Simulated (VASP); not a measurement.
# ZnCu (Pm-3m) in VASP: further runs

Runs on ZnCu. Level: r2SCAN. Tasks: single point.

Everything below comes from runs of VASP 6.6.1. Logs are shortened: lines on timing, memory, paths and dates and some standing lists are left out, and cuts for length are marked.

### 1 The structure

Symmetry: Pm-3m, No. 221, cubic system. The conventional cell has a = 2.945 Å, b = 2.945 Å, c = 2.945 Å, α = 90.00°, β = 90.00°, γ = 90.00°. Around Zn (site symmetry m-3m) lie 8 Cu at 2.55 Å. Around Cu (site symmetry m-3m) lie 8 Zn at 2.55 Å.

### 2 Single point, r2SCAN

Contents of INCAR:

```
PREC     = Accurate       # precision mode
ENCUT    = 400            # plane-wave cutoff, eV
EDIFF    = 1E-6           # SCF threshold, eV
ISMEAR   = -1             # smearing method
SIGMA    = 0.1            # smearing width, eV
LREAL    = Auto         
LASPH    = True           # aspherical terms in the spheres
NELM     = 100            # most SCF steps
ALGO     = Normal         # electronic algorithm
ISIF     = 2              # what is computed and relaxed
LWAVE    = False          # write WAVECAR
LCHARG   = False          # write CHGCAR
METAGGA  = R2SCAN         # meta-GGA
LMIXTAU  = True         
NBANDS   = 18             # bands
ADDGRID  = False
```

Contents of KPOINTS:

```
Automatic mesh
0
Gamma
  7 7 7
```

Contents of POSCAR:

```
ZnCu
1.0
    2.9450000000      0.0000000000      0.0000000000
    0.0000000000      2.9450000000      0.0000000000
    0.0000000000      0.0000000000      2.9450000000
Zn Cu
1 1
Direct
    0.5128410000      0.4877280000      0.4845920000
   -0.0040920000      0.0326400000      0.0060300000
```

Potentials or basis: VASP PAW PBE potentials, release 64 (Zn, Cu).

Launch:

```bash
$ cat potpaw_PBE.64/Zn/POTCAR potpaw_PBE.64/Cu/POTCAR > POTCAR
$ mpirun -np 1 vasp_std > vasp.out
```

OUTCAR:

```text
PREC = Accurate
   ENCUT = 400
   EDIFF = 1E-6
   ISMEAR = -1
   LREAL = Auto
   LASPH = True
   NELM = 100
   ISIF = 2
   METAGGA = R2SCAN

 Found    172 irreducible k-points:

 Following reciprocal coordinates:
            Coordinates               Weight
  0.000000  0.000000  0.000000      1.000000
  0.142857  0.000000  0.000000      2.000000
  0.000000  0.142857  0.000000      2.000000
  0.000000  0.000000  0.142857      2.000000
  0.285714  0.000000  0.000000      2.000000
  0.000000  0.285714  0.000000      2.000000
   k-points           NKPTS =    172   k-points in BZ     NKDIM =    172   number of bands    NBANDS=     18
   number of dos      NEDOS =    301   number of ions     NIONS =      2
   total plane-waves  NPLWV =   8000
   dimension x,y,z NGX =    20 NGY =   20 NGZ =   20
   dimension x,y,z NGXF=    40 NGYF=   40 NGZF=   40
   ions per type =               1   1
   NGX,Y,Z   is equivalent  to a cutoff of  11.29, 11.29, 11.29 a.u.
   NGXF,Y,Z  is equivalent  to a cutoff of  22.58, 22.58, 22.58 a.u.
 SYSTEM =  unknown system
   PREC   = accura    normal or accurate (medium, high low for compatibility)
   ISTART =      0    job   : 0-new  1-cont  2-samecut
   ICHARG =      2    charge: 1-file 2-atom 10-const
   ISPIN  =      1    spin polarized calculation?
   LNONCOLLINEAR =      F non collinear calculations
   LSORBIT =      F    spin-orbit coupling
   LASPH  =      T    aspherical Exc in radial PAW
   ENCUT  =  400.0 eV  29.40 Ry    5.42 a.u.   4.80  4.80  4.80*2*pi/ulx,y,z
   NELM   =    100;   NELMIN=  2; NELMDL= -5     # of ELM steps
   EDIFF  = 0.1E-05   stopping-criterion for ELM
   LREAL  =      T    real-space projection
   EDIFFG = 0.1E-04   stopping-criterion for IOM
   NSW    =      0    number of steps for IOM
   IBRION =     -1    ionic relax: 0-MD 1-quasi-New 2-CG
   NFREE  =      0    steps in history (QN), initial steepest desc. (CG)
   ISIF   =      2    stress and relaxation
   ISYM   =      2    0-nonsym 1-usesym 2-fastsym
   POTIM  = 0.5000    time-step for ionic-motion
   TEBEG  =    0.0;   TEEND  =   0.0 temperature during run
   PSTRESS=    0.0 pullay stress
   NELECT =      23.0000    total number of electrons
   NUPDOWN=      -1.0000    fix difference up-down
   EMIN   =  10.00;   EMAX   =-10.00  energy-range for DOS
   EFERMI =   0.00;   METHOD = LEGACY
   ISMEAR =    -1;   SIGMA  =   0.10  broadening in eV -4-tet -1-fermi 0-gaus
   EFERMI_NEDOS =   21; number of points for ismear=-14 and -15
   IALGO  =     38    algorithm
   IMIX   =      4    mixing-type and parameters
     AMIX     =   0.40;   BMIX     =  1.00
     AMIX_MAG =   1.60;   BMIX_MAG =  1.00
  volume/ion in A,a.u.               =      12.77        86.18
  Fermi-wavevector in a.u.,A,eV,Ry     =   1.580880  2.987429 34.003415  2.499180
  Thomas-Fermi vector in A             =   2.681040
   LORBIT       =      0    0 simple, 1 ext, 2 COOP (PROOUT), +10 PAW based schemes
   METAGGA = R2SCAN    functional components
   LHFCALC =     F    Hartree Fock is set to
   AEXX    =    0.0000 exact exchange contribution
   IVDW    =     0    specifies the selected vdW correction
   LEPSILON=     F    determine dielectric tensor
   LRPA    =     F    only Hartree local field effects (RPA)
 non-spin polarized calculation
  energy-cutoff  :      400.00
  volume of cell :       25.54
 maximum number of plane-waves:       474
   NGX =  9   NGY =  9   NGZ =  9

 number of electron      23.0000031 magnetization

 Free energy of the ion-electron system (eV)
  ---------------------------------------------------
  ext. energy  EPLUGINS =         0.00000000
  ---------------------------------------------------
  free energy    TOTEN  =       -19.90648748 eV

  energy without entropy =      -19.89378705  energy(sigma->0) =      -19.90013727

 E-fermi :   5.5426     XC(G=0): -13.5171

 val. band max:        5.5009924792   @ k =  -0.2857   0.4286   0.2857
 cond. band min:       5.5965725215   @ k =   0.2857   0.0000   0.0000
 fundamental gap:      0.0955800423
 Fermi energy:         5.5425607435

 k-point     1 :       0.0000    0.0000    0.0000
  band No.  band energies     occupation
      1      -5.3901      2.00000
      2      -2.8110      2.00000
      3      -2.7982      2.00000
      4      -2.0898      2.00000
      5      -2.0651      2.00000
      6      -2.0626      2.00000
      7       1.6177      2.00000
      8       1.6362      2.00000
      9       2.5184      2.00000
     10       2.5187      2.00000
     11       2.5260      2.00000
     12      12.0125      0.00000
     13      12.0215      0.00000
     14      12.0996      0.00000
     15      16.8124      0.00000
     16      16.8681      0.00000
     17      18.4223      0.00000
     18      29.8669      0.00000

 k-point     2 :       0.1429    0.0000    0.0000
  band No.  band energies     occupation
      1      -5.0071      2.00000
      2      -2.7618      2.00000
      3      -2.7274      2.00000
      4      -2.1194      2.00000
      5      -2.0976      2.00000
      6      -2.0544      2.00000
      7       1.6048      2.00000
      8       1.6601      2.00000
      9       2.4087      2.00000
     10       2.4118      2.00000
     11       2.5104      2.00000
     12       9.2247      0.00000
     13      12.5909      0.00000
     14      12.6571      0.00000
     15      17.0339      0.00000
     16      17.8672      0.00000
     17      21.0565      0.00000
     18      26.8991      0.00000

 k-point     3 :       0.0000    0.1429    0.0000
  band No.  band energies     occupation
      1      -5.0086      2.00000
      2      -2.7697      2.00000
      3      -2.7186      2.00000
      4      -2.1094      2.00000
      5      -2.0985      2.00000
      6      -2.0614      2.00000
      7       1.6181      2.00000
      8       1.6466      2.00000
      9       2.4049      2.00000
     10       2.4060      2.00000
     11       2.5132      2.00000
     12       9.2642      0.00000
     13      12.5798      0.00000
     14      12.5871      0.00000
     15      17.0791      0.00000
     16      17.9343      0.00000
     17      20.9804      0.00000
     18      26.9075      0.00000

 k-point     4 :       0.0000    0.0000    0.1429
  band No.  band energies     occupation
      1      -5.0073      2.00000
      2      -2.7631      2.00000
      3      -2.7260      2.00000
      4      -2.1181      2.00000
      5      -2.0985      2.00000
      6      -2.0546      2.00000
      7       1.6055      2.00000
      8       1.6593      2.00000
      9       2.4083      2.00000
     10       2.4112      2.00000
     11       2.5108      2.00000
     12       9.2287      0.00000
     13      12.5832      0.00000
     14      12.6568      0.00000
     15      17.0377      0.00000
     16      17.8744      0.00000
     17      21.0490      0.00000
     18      26.9013      0.00000

 k-point     5 :       0.2857    0.0000    0.0000
  band No.  band energies     occupation
      1      -3.9360      2.00000
      2      -2.6697      2.00000
      3      -2.4867      2.00000
      4      -2.1890      2.00000
      5      -2.1748      2.00000
      6      -2.0260      2.00000
      7       1.5699      2.00000
      8       1.5931      2.00000
      9       2.1727      2.00000
     10       2.1900      2.00000
     11       2.4892      2.00000
     12       5.5966      0.73632
     13      14.1743      0.00000
     14      14.2084      0.00000
     15      17.6807      0.00000
     16      18.5367      0.00000
     17      23.1769      0.00000
     18      23.2825      0.00000

 k-point     6 :       0.0000    0.2857    0.0000
  band No.  band energies     occupation
      1      -3.9439      2.00000
      2      -2.6747      2.00000
      3      -2.4765      2.00000
      4      -2.1785      2.00000
      5      -2.1730      2.00000
      6      -2.0314      2.00000
      7       1.5766      2.00000
      8       1.5862      2.00000
      9       2.1701      2.00000
     10       2.1741      2.00000
     11       2.4867      2.00000
     12       5.6233      0.61672
     13      14.1553      0.00000
     14      14.1594      0.00000
     15      17.7303      0.00000
     16      18.6137      0.00000
     17      23.1869      0.00000
     18      23.2153      0.00000

 [... further k-points ...]

------------------------ aborting loop because EDIFF is reached ----------------------------------------

  FORCE on cell =-STRESS in cart. coord.  units (eV):
  Direction    XX          YY          ZZ          XY          YZ          ZX
  --------------------------------------------------------------------------------------
  -------------------------------------------------------------------------------------
  Total       -0.3718964     -0.4991358     -0.3734264     -0.1177063      0.1480539     -0.0603846
  in kB      -23.3279549    -31.3093014    -23.4239279     -7.3833683      9.2869817     -3.7877443
  external PRESSURE =     -26.0203948 kB  Pullay stress =       0.0000000 kB

 VOLUME and BASIS-vectors are now :
 -----------------------------------------------------------------------------
  energy-cutoff  :      400.00
  volume of cell :       25.54
      direct lattice vectors                 reciprocal lattice vectors
     2.945000000  0.000000000  0.000000000     0.339558574  0.000000000  0.000000000
     0.000000000  2.945000000  0.000000000     0.000000000  0.339558574  0.000000000
     0.000000000  0.000000000  2.945000000     0.000000000  0.000000000  0.339558574

 POSITION                                       TOTAL-FORCE (eV/Angst)
 -----------------------------------------------------------------------------------
      1.51032      1.43636      1.42712        -0.253184      0.617585      0.326437
      2.93295      0.09612      0.01776         0.253184     -0.617585     -0.326437
 -----------------------------------------------------------------------------------
    total drift:                                0.009771     -0.016534      0.011191

  FREE ENERGIE OF THE ION-ELECTRON SYSTEM (eV)
  ---------------------------------------------------
  free  energy   TOTEN  =       -19.9064874813 eV

  energy  without entropy=      -19.8937870489  energy(sigma->0) =      -19.90013727
```

Run time: 4.3 min. Hardware: 1 thread of Intel Xeon Platinum 8259CL at 2.50GHz (Skylake/Cascade Lake), shared host; peak memory 0.15 GiB.

These settings aren't checked as converged: the numbers below hold their error.

Results:

```
Free energy            : -19.9065 eV
Pressure               : -2.6 GPa
Largest force          : 0.743 eV/Å
Band gap on the k mesh : none (metal or under the smearing width)
```

Caveat: the PAW data sets were made with another functional, which shifts forces and pressure a little.

### 3 Single point, r2SCAN

Changes to INCAR since step 2:

```diff
@@ -2,6 +2,6 @@
 ENCUT    = 400            # plane-wave cutoff, eV
-EDIFF    = 1E-6           # SCF threshold, eV
+EDIFF    = 0.01           # SCF threshold, eV
 ISMEAR   = -1             # smearing method
 SIGMA    = 0.1            # smearing width, eV
-LREAL    = Auto         
+LREAL    = False          # projectors in reciprocal space
 LASPH    = True           # aspherical terms in the spheres
```

KPOINTS is that of step 2.

Contents of POSCAR:

```
ZnCu
1.0
    2.9450000000      0.0000000000      0.0000000000
    0.0000000000      2.9450000000      0.0000000000
    0.0000000000      0.0000000000      2.9450000000
Zn Cu
1 1
Direct
    0.5000000000      0.5000000000      0.5000000000
    0.0000000000      0.0000000000      0.0000000000
```

Potentials or basis: VASP PAW PBE potentials, release 64 (Zn, Cu).

Launch:

```bash
$ cat potpaw_PBE.64/Zn/POTCAR potpaw_PBE.64/Cu/POTCAR > POTCAR
$ mpirun -np 1 vasp_std > vasp.out
```

Run time: 23 s. Hardware: 1 thread of Intel Xeon Platinum 8259CL at 2.50GHz (Skylake/Cascade Lake), shared host; peak memory 0.12 GiB.

The run converged, but some of its settings lie outside the range that counts as converged, so its numbers aren't taken as properties of the crystal.

Results:

```
Free energy            : -19.9606 eV
Pressure               : -37.6 GPa
Band gap on the k mesh : none (metal or under the smearing width)
```

Caveat: the pressure on the cell as given is tens of GPa; the PAW data sets were made with another functional, which shifts forces and pressure a little.

### 4 For comparison

An earlier run on the cell as given: functional PBE; potentials or basis VASP PAW PBE potentials, release 64 (Zn, Cu); cutoff 520 eV; k mesh 9 × 9 × 9; occupations fermi-dirac, width 0.05 eV; no spin polarisation.

- Pressure: 3.1 GPa
- Band gap on the k mesh: none (metal or under the smearing width)
